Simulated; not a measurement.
# W2C: normal modes, part 4 of 4

The task, for W2C: relax the cell and get the zone-centre phonons.

DFT PBE, scalar-relativistic, plane waves, PAW. The steps go on from the part before.

## 7. Zone-centre phonons by finite displacements

Input file input.yaml:

```yaml
crystal:
  lattice:
    - [5.2426898086, 0.0, 0.0]
    - [-2.6213449043, 4.5403025584, 0.0]
    - [0.0, 0.0, 4.7763708775]
  atoms:
    - { symbol: W, position: [0.6680229803, 0.6680229803, 0.2477764535] }
    - { symbol: W, position: [0.3319770197, 0.3319770197, 0.7522235465] }
    - { symbol: W, position: [0.0, 0.3319770197, 0.2477764535] }
    - { symbol: W, position: [0.3319770197, 0.0, 0.2477764535] }
    - { symbol: W, position: [0.6680229803, 0.0, 0.7522235465] }
    - { symbol: W, position: [0.0, 0.6680229803, 0.7522235465] }
    - { symbol: C, position: [0.0, 0.0, 0.0] }
    - { symbol: C, position: [0.6666666667, 0.3333333333, 0.5] }
    - { symbol: C, position: [0.3333333333, 0.6666666667, 0.5] }
basis:
  ecutwfc: 420
kpoints:
  mp_grid: { grid: [12, 12, 8] }
hamiltonian:
  xc: pbe
scf:
  occupations: { method: gaussian, width: 0.15 }
output:
  eigenvalues: true
phonons:
  method: fd
  supercell: [1, 1, 1]
  amplitude: 0.02
  eigenvectors: true
  dielectric: false
```

On the command line:

```console
$ dft run input.yaml --threads 2 --pin off --max-ram 5120MiB --backend cpu --events-out ev --progress --plain --runs-dir out
```

The program printed:

```text
Warning: RAYON_NUM_THREADS=2 ignored (pool sized by the plan → 2); use --threads N
Engine: dft, x86_64-unknown-linux-gnu
Pseudopotentials: kind: paw
Pseudopotential: W, paw, valence charge 14, recommended cutoff 420 eV (normal), W.paw
Pseudopotential: C, paw, valence charge 4, recommended cutoff 420 eV (normal), C.paw
Functional definition: PBE
  parameter kappa = 0.804
  parameter beta = 0.06672455060314922
  exchange = pbe_x(kappa = kappa, mu = beta*pi^2/3)
  correlation = pbe_c(beta = beta)
Crystal: 9 atoms, lattice volume = 113.694 Å³
Basis set: ecut = 420 eV, 2241 PW (Γ), exchange–correlation on 72×72×64 points (8 copies of the dense FFT grid, shifted against one another)
Bands: 58, of which v1, the nominal top of the filled ones, is band 48 counted from 1 (47 counted from 0)
Symmetry: 12 space group operations
k-points: 131 of 1152
Non-local potential: W, projectors of the file, l = 0: 3, l = 1: 2, l = 2: 2, l = 3: 1
Non-local potential: C, projectors of the file, l = 0: 2, l = 1: 2, l = 2: 1
PAW form: soft (Blöchl's): semilocal exchange-correlation on the pseudo side does not see the compensation charge
PAW one-centre angular grid: W, 590 points (default); XC on 64 Gauss nodes
PAW one-centre angular grid: C, 110 points (default); XC on 64 Gauss nodes
Initial density: superposition of atomic densities (neutral atoms: chi_scale 0, normalization atom), corrected by the library's trained network
Initial wavefunctions: pseudopotential atomic-orbital guess
Functional: x = pbe(κ = 0.804, μ = 0.2195149727645171), c = pbe(β = 0.06672455060314922)
SCF iter   1: F=—  HF=-63061.941964 eV  |F-HF|=—  |Δ(HF+E_count)|=         —  Δρ=6.02e-3  dr2=2.12e-2  ethr=1.77e-3  ⟨swp⟩=5.0  Hψ=28271  notcnv=0
preconditioner: auto → Kerker (q_TF=auto, 2.652 Å⁻¹)  [metal: Δε(μ)=0.002 eV  Ē_g=6.984 eV  σ=0.150 eV  W_gap=0.01  n_scr=28 (ndim 8)  ℏωp=24.1 eV  f_vac=0.000  D(μ)=5.39/eV (n_scr^D=46)]
SCF iter   2: F=—  HF=-63061.942748 eV  |F-HF|=—  |Δ(HF+E_count)|=   7.84e-4  Δρ=3.38e-3  dr2=6.19e-3  ethr=2.21e-5  ⟨swp⟩=2.2  Hψ=11281  notcnv=0
SCF iter   3: F=—  HF=-63061.944167 eV  |F-HF|=—  |Δ(HF+E_count)|=   1.42e-3  Δρ=4.41e-4  dr2=1.76e-4  ethr=6.45e-6  ⟨swp⟩=2.0  Hψ=9953  notcnv=0
SCF iter   4: F=—  HF=-63061.944181 eV  |F-HF|=—  |Δ(HF+E_count)|=   1.44e-5  Δρ=7.49e-5  dr2=8.78e-6  ethr=1.83e-7  ⟨swp⟩=2.0  Hψ=10228  notcnv=0
SCF iter   5: F=—  HF=-63061.944147 eV  |F-HF|=—  |Δ(HF+E_count)|=   3.41e-5  Δρ=1.83e-5  dr2=4.32e-7  ethr=9.14e-9  ⟨swp⟩=2.0  Hψ=9747  notcnv=0
SCF iter   6: F=—  HF=-63061.944148 eV  |F-HF|=—  |Δ(HF+E_count)|=   8.21e-7  Δρ=3.13e-6  dr2=1.01e-8  ethr=4.50e-10  ⟨swp⟩=2.0  Hψ=9979  notcnv=0
SCF iter   7: F=-63061.944148 eV  HF=-63061.944148 eV  |F-HF|=0.00e0  |Δ(HF+E_count)|=  9.68e-10  Δρ=5.48e-7  dr2=2.45e-10  ethr=1.04e-12  ⟨swp⟩=10.1  Hψ=32407  notcnv=0
SCF 1 converged in 7 iterations: F = -63061.944148 eV  dr2 = 2.45e-10
Symmetry: 2 space group operations
k-points: 320 of 1152 (time reversal used)
Initial density: handed on by an earlier stage of this run
Initial wavefunctions: those handed on with the density
iter 1 solved again at ethr=5.12e-6 eV; its pass at ethr=3.10e-3 eV (dr2=4.91e-3 eV) is discarded
SCF iter   1: F=—  HF=-63061.941444 eV  |F-HF|=—  |Δ(HF+E_count)|=         —  Δρ=1.75e-3  dr2=4.93e-3  ethr=5.12e-6  ⟨swp⟩=2.0  Hψ=67670  notcnv=0  defer=454
preconditioner: auto → Kerker (q_TF=auto, 2.652 Å⁻¹)  [metal: Δε(μ)=0.003 eV  Ē_g=6.970 eV  σ=0.150 eV  W_gap=0.01  n_scr=28 (ndim 8)  ℏωp=24.1 eV  f_vac=0.000  D(μ)=5.40/eV (n_scr^D=46)]
SCF iter   2: F=—  HF=-63061.940505 eV  |F-HF|=—  |Δ(HF+E_count)|=   9.39e-4  Δρ=9.92e-4  dr2=1.64e-3  ethr=5.12e-6  ⟨swp⟩=1.4  Hψ=18121  notcnv=0  defer=454
[... 5 lines left out ...]
SCF 2 converged in 7 iterations: F = -63061.939989 eV  dr2 = 5.82e-12
Symmetry: 1 space group operations
k-points: 580 of 1152 (time reversal used)
[... 2 lines left out ...]
preconditioner: auto → Kerker (q_TF=auto, 2.652 Å⁻¹)  [metal: Δε(μ)=0.002 eV  Ē_g=6.970 eV  σ=0.150 eV  W_gap=0.01  n_scr=28 (ndim 8)  ℏωp=24.1 eV  f_vac=0.000  D(μ)=5.40/eV (n_scr^D=46)]
[... 4 lines left out ...]
SCF iter   6: F=—  HF=-63061.940400 eV  |F-HF|=—  |Δ(HF+E_count)|=  7.93e-10  Δρ=5.57e-7  dr2=2.53e-10  ethr=5.56e-12  ⟨swp⟩=2.0  Hψ=47815  notcnv=0  defer=1046
SCF iter   7: F=-63061.940400 eV  HF=-63061.940400 eV  |F-HF|=1.46e-11  |Δ(HF+E_count)|=  1.46e-11  Δρ=7.46e-8  dr2=5.73e-12  ethr=1.00e-12  ⟨swp⟩=4.7  Hψ=108257  notcnv=0
SCF 3 converged in 7 iterations: F = -63061.940400 eV  dr2 = 5.73e-12
iter 1 solved again at ethr=2.50e-6 eV; its pass at ethr=3.10e-3 eV (dr2=2.40e-3 eV) is discarded
SCF iter   1: F=—  HF=-63061.941262 eV  |F-HF|=—  |Δ(HF+E_count)|=         —  Δρ=1.24e-3  dr2=2.36e-3  ethr=2.50e-6  ⟨swp⟩=2.1  Hψ=81574  notcnv=0  defer=611
preconditioner: auto → Kerker (q_TF=auto, 2.652 Å⁻¹)  [metal: Δε(μ)=0.002 eV  Ē_g=6.973 eV  σ=0.150 eV  W_gap=0.01  n_scr=28 (ndim 8)  ℏωp=24.1 eV  f_vac=0.000  D(μ)=5.43/eV (n_scr^D=46)]
SCF iter   2: F=—  HF=-63061.940892 eV  |F-HF|=—  |Δ(HF+E_count)|=   3.69e-4  Δρ=6.95e-4  dr2=8.10e-4  ethr=2.46e-6  ⟨swp⟩=1.0  Hψ=17750  notcnv=0  defer=611
SCF iter   3: F=—  HF=-63061.940669 eV  |F-HF|=—  |Δ(HF+E_count)|=   2.23e-4  Δρ=1.11e-4  dr2=3.39e-5  ethr=8.43e-7  ⟨swp⟩=2.0  Hψ=24660  notcnv=0  defer=611
SCF iter   4: F=—  HF=-63061.940631 eV  |F-HF|=—  |Δ(HF+E_count)|=   3.77e-5  Δρ=3.73e-5  dr2=1.32e-6  ethr=3.53e-8  ⟨swp⟩=2.0  Hψ=24943  notcnv=0  defer=611
SCF iter   5: F=—  HF=-63061.940636 eV  |F-HF|=—  |Δ(HF+E_count)|=   4.73e-6  Δρ=5.20e-6  dr2=2.63e-8  ethr=1.37e-9  ⟨swp⟩=2.0  Hψ=26102  notcnv=0  defer=611
SCF iter   6: F=—  HF=-63061.940636 eV  |F-HF|=—  |Δ(HF+E_count)|=   1.67e-9  Δρ=1.04e-6  dr2=1.16e-9  ethr=2.74e-11  ⟨swp⟩=2.1  Hψ=28867  notcnv=0  defer=611
SCF iter   7: F=-63061.940636 eV  HF=-63061.940636 eV  |F-HF|=4.37e-11  |Δ(HF+E_count)|=  9.46e-11  Δρ=1.98e-7  dr2=6.03e-11  ethr=1.00e-12  ⟨swp⟩=5.0  Hψ=69524  notcnv=0
SCF 4 converged in 7 iterations: F = -63061.940636 eV  dr2 = 6.03e-11
```

Run time: 13 min. Hardware: 2 threads of Intel Xeon at 2.50GHz (Skylake/Cascade Lake), shared host.

It was stopped at the time limit.

## 8. Summary of results

The summary covers parts 1 to 4. Changes of volume or cell count from the first structure of part 1.

| quantity | value |
| --- | --- |
| relaxed cell | a = 5.243 Å, b = 5.243 Å, c = 4.776 Å, α = 90.00°, β = 90.00°, γ = 120.00° |
| space group (0.01 Å) | P-31m (No. 162) |
| volume | 12.63 Å³/atom |
| formation energy (elements from runs with the same settings, not shown) | -0.01 eV/atom |
| zone-centre modes of this cell by finite displacements | timeout |
| step 4, run with symmetry.detect false, mp_grid.grid [10, 10, 6] (against step 3) | +0.5 meV/atom; the largest force goes from 0.00 to 0.04 eV/Å |
| step 6, run with xc_grid 4 (against step 5) | 0.0 meV/atom |

The cell shrank by 0.6 % in volume on relaxing. This part did not finish, so it gives no result. Spin-orbit coupling is left out for W.
